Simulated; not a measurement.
Debugging a calculation of TiSi

Someone meant to compute TiSi with r2SCAN, plane waves and PAW and wrote this input.

```yaml
crystal:
  lattice:
    - [3.798949, 0.0, 0.0]
    - [0.0, 1.806697, 2.139481]
    - [0.0, -1.806697, 2.139481]
  atoms:
    - { symbol: Ti, position: [-0.0593694118, -0.0086581126, 0.035699694] }
    - { symbol: Si, position: [0.5156686579, 0.6044503329, 0.4922623771] }
basis:
  ecutwfc: 500
kpoints:
  mp_grid: { grid: [6, 8, 8] }
hamiltonian:
  xc: r2scan
scf:
  occupations: { method: gaussian, width: 0.1 }
output:
  forces: true
  stress: true
  eigenvalues: true
relax:
  adjacent_minimum: "off"
  f_tol: 0.005
  max_steps: 3
  cell: { stress_tol: 0.05 }
```

Command:

```bash
dft run input.yaml --threads 1 --pin off --max-ram 2560MiB --backend cpu --events-out ev --progress --plain --runs-dir out
```

Output, shortened (HF is the Harris–Foulkes energy, dr2 the density residual in eV):

```text
SCF iter   2: HF=-3143.787376 eV  Δρ=4.53e-3  dr2=4.17e-3  dr2_τ=7.70e-4
SCF iter   3: HF=-3143.788295 eV  Δρ=2.06e-3  dr2=8.12e-4  dr2_τ=5.41e-5
SCF iter   4: HF=-3143.788771 eV  Δρ=6.77e-4  dr2=1.97e-4  dr2_τ=1.09e-5
   ...
SCF 1 converged in 7 iterations: F = -3143.788756 eV  dr2 = 3.20e-8
relax step   1: F+E_penalty+E_count = -3143.78875576 eV  Δ(F+E_penalty+E_count) = +0.000e0 eV  max|allowed force component| = 3.222e0 eV/Å  Δτ_max = 0.0000 Å  P = +9.488 GPa  Ω = 29.369 Å³  (7 SCF iters, dr2 threshold 1.00e-7 eV, accepted)
Crystal: 2 atoms, lattice volume = 27.936 Å³
Basis set: ecut = 500 eV, 707 PW (Γ), exchange–correlation on 120×96×96 points (64 copies of the dense FFT grid, shifted against one another)
Initial density: handed on by an earlier stage of this run
SCF 2 converged in 7 iterations: F = -3144.348920 eV  dr2 = 9.70e-8
relax step   2: F+E_penalty+E_count = -3144.34891977 eV  Δ(F+E_penalty+E_count) = -5.602e-1 eV  max|allowed force component| = 8.457e-1 eV/Å  Δτ_max = 0.1479 Å  P = +8.357 GPa  Ω = 27.936 Å³  energy of the carried Pulay correction = +5.288e-4 eV  (7 SCF iters, dr2 threshold 2.00e-7 eV, accepted)
Crystal: 2 atoms, lattice volume = 29.142 Å³
SCF iter   8: HF=-3144.477511 eV  Δρ=4.56e-6  dr2=2.17e-9  dr2_τ=2.86e-10
SCF iter   9: HF=-3144.477511 eV  Δρ=1.09e-6  dr2=1.55e-10  dr2_τ=1.30e-11
SCF iter  10: F=-3144.477511 eV  HF=-3144.477511 eV  Δρ=1.57e-7  dr2=3.82e-12  dr2_τ=4.54e-13
SCF 3 converged in 10 iterations: F = -3144.477511 eV  dr2 = 3.82e-12
relax step   3: F+E_penalty+E_count = -3144.47751078 eV  Δ(F+E_penalty+E_count) = -1.286e-1 eV  max|allowed force component| = 4.428e-1 eV/Å  Δτ_max = 0.0257 Å  P = -0.276 GPa  Ω = 29.142 Å³  energy of the carried Pulay correction = +8.194e-5 eV  (10 SCF iters, accepted)
Step failed. What follows is not a result of the run: it is the report of the last solve that finished, which converged after 10 SCF iterations.
Free energy (F): -3144.477511 eV
E sigma→0 (E₀):  -3144.474578 eV
Entropy (-TS):   -0.005865 eV (-2.933 meV/atom)
Fermi energy:    13.463594 eV
--- Forces (eV/Å), atoms counted from 1 ---
  atom   1  Ti     0.44276458     0.31805092     0.07157737
  atom   2  Si    -0.44276413    -0.31804775    -0.07158552
--- Stress (GPa, compression-positive) ---
        0.986804       0.962634       0.742214
        0.962634       0.518476      -0.229383
        0.742214      -0.229384      -2.508453
  P = ⅓ Tr σ = -0.3344 GPa (-3.344 kbar)
```

Task: Which fault does the input hold?
A. A relaxation cut at too few steps
B. A functional's name that the program doesn't know
C. One k-point for a metal
D. Cartesian positions typed as fractional ones
E. A cutoff far under the potentials' need

Result: A. Forces or stress still stood over their tolerances at the last step allowed. The cure is more steps.

Fix:

```diff
 relax:
-  max_steps: 3
+  max_steps: 100
```

The mended run converges, with a pressure of 0.00 GPa, no gap.

The mended run took 3.9 min on 1 thread of Intel(R) Xeon(R) Platinum 8259CL CPU @ 2.50GHz (Skylake/Cascade Lake), with other jobs on the host, peak memory 0.54 GiB.